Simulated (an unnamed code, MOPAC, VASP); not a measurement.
ZrPbO3: equilibrium volume by level of theory

```xyz
5
Lattice="4.2089 0.0000 0.0000 0.0000 4.2089 0.0000 0.0000 0.0000 4.2089" Properties=species:S:1:pos:R:3 pbc="T T T"
Pb    2.1045    2.1045    2.1045
Zr    0.0000    0.0000    0.0000
O     0.0000    2.1045    0.0000
O     0.0000    0.0000    2.1045
O     2.1045    0.0000    0.0000
```

The cell is a database's computed one, not the measured one.

| rung | level | program and potentials | cutoff (eV) | k mesh | smearing | task | equilibrium volume (Å³/atom) | notes |
| --- | --- | --- | --- | --- | --- | --- | --- | --- |
| tight binding or semi-empirical | PM6 | MOPAC, the method's own minimal valence basis | - | 1 × 1 × 1 | none | equation of state | 14.15 | coarse mesh; Γ point of a 2 × 2 × 2 supercell |
| LDA | LDA | VASP, LDA PAW files O, Pb_d, Zr_sv, 600 eV | 600 | 6 × 6 × 6 | gaussian 0.02 | relaxation of cell and atoms | 13.89 | - |
| LDA + U (3 eV) | LDA+U (Zr d U = 3 eV) | VASP, LDA PAW files O, Pb_d, Zr_sv, release 54, 600 eV | 600 | 6 × 6 × 6 | gaussian 0.05 | relaxation of cell and atoms | 14.16 | - |
| GGA | PBEsol | unnamed code, all-electron LAPW, scalar-relativistic | - | 6 × 6 × 6 | fermi-dirac 0.05 | equation of state | 14.20 | - |

All rows: no spin polarisation. Smearing widths are in eV. Meshes differ between rows, which moves values too. Meshes are those of the run's cell of 5 atoms unless a note names another. Relaxations start from the cell shown or near it and stop with a little pressure left. Runs on faulty files, with rough fits or with known faults for this quantity aren't shown. PBE isn't shown for this crystal. No row holds spin-orbit coupling.

By rung: LDA 13.89; LDA + U (3 eV) 14.16; GGA 14.20; tight binding or semi-empirical on coarse meshes 14.15 (Å³/atom).

LDA gives the smallest volume, 13.89 Å³/atom, and PBEsol a larger one, 14.20 Å³/atom. This is the expected order, since LDA overbinds and the gradient correction in PBEsol relieves much of that contraction. Adding U on Zr d also expands the lattice, to 14.16 Å³/atom. Zr is formally d⁰ here, so the likely route is not localisation of d electrons but an upward shift of the empty 4d states, which weakens their mixing with O 2p and softens the covalent part of the Zr–O bond. The closeness of LDA+U to PBEsol therefore doesn't show that the two describe the bonding alike, nor does it justify the chosen U. PM6 falls in the same range, but its agreement may be fortuitous and says little about its description of the bonding. The volumes belong to the ideal cubic perovskite, whereas the low-temperature phase of PbZrO₃ is antiferroelectric, with tilted octahedra and off-centre Pb driven by lone-pair hybridisation with oxygen, so they don't establish the volume of that phase.

Wall times: PBEsol equation of state in the unnamed code (5 atoms), 55 s on 4 threads. Each time covers all that its run computed. The hosts were shared with other jobs. The unnamed code was a development build.
